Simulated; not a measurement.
## MnI2: the effect of functional

The system is MnI2.

```
I Mn
1.0
     4.16000    0.00000    0.00000
    -2.08000    3.60267    0.00000
     0.00000    0.00000    6.82000
I Mn
2 1
Direct
  0.66667 0.33333 0.75000
  0.33333 0.66667 0.25000
  0.00000 0.00000 0.00000
```

Alike in all runs:

| Quantity | Value |
| --- | --- |
| Program | unnamed code |
| Task | band structure |
| Potentials or basis | all-electron LAPW, scalar-relativistic |
| Cutoff | 190 eV (chosen from the basis error) |
| Basis error allowed | 0.002 eV/atom |
| k mesh | 7 × 7 × 4 |
| Occupations | fermi-dirac, width 0.05 eV |
| Spin | collinear spin, ferromagnetic start |
| Starting moments | [0.0, 0.0, 4.0] μB |

```csv
functional,gap on the mesh (eV),pressure (GPa),largest force (eV/Å)
PBEsol,?,?,?
LDA,0.89,-4.0,0.66
r2SCAN,2.14,-0.6,0.36
```

Task: What does the run with functional PBEsol give?

Result: gap on the mesh 1.12 eV; pressure -2.5 GPa; largest force 0.53 eV/Å.

Caveats: spin-orbit coupling is left out, which moves the levels of the heavy elements; the cell's inner coordinates are idealised or old, which leaves forces on the atoms; this functional lacks dispersion, which binds the layers, so the pressure and a relaxed spacing across them are unreliable (some runs).

Wall times with 3 atoms in the input: LDA band structure, 9.6 s; PBEsol band structure, 12 s; r2SCAN band structure, 13 s. They ran on 4 threads of Intel Xeon 6975P-C (Granite Rapids). The times give a sense of scale, and aren't a controlled comparison. The hosts were shared, and the program was a development build.
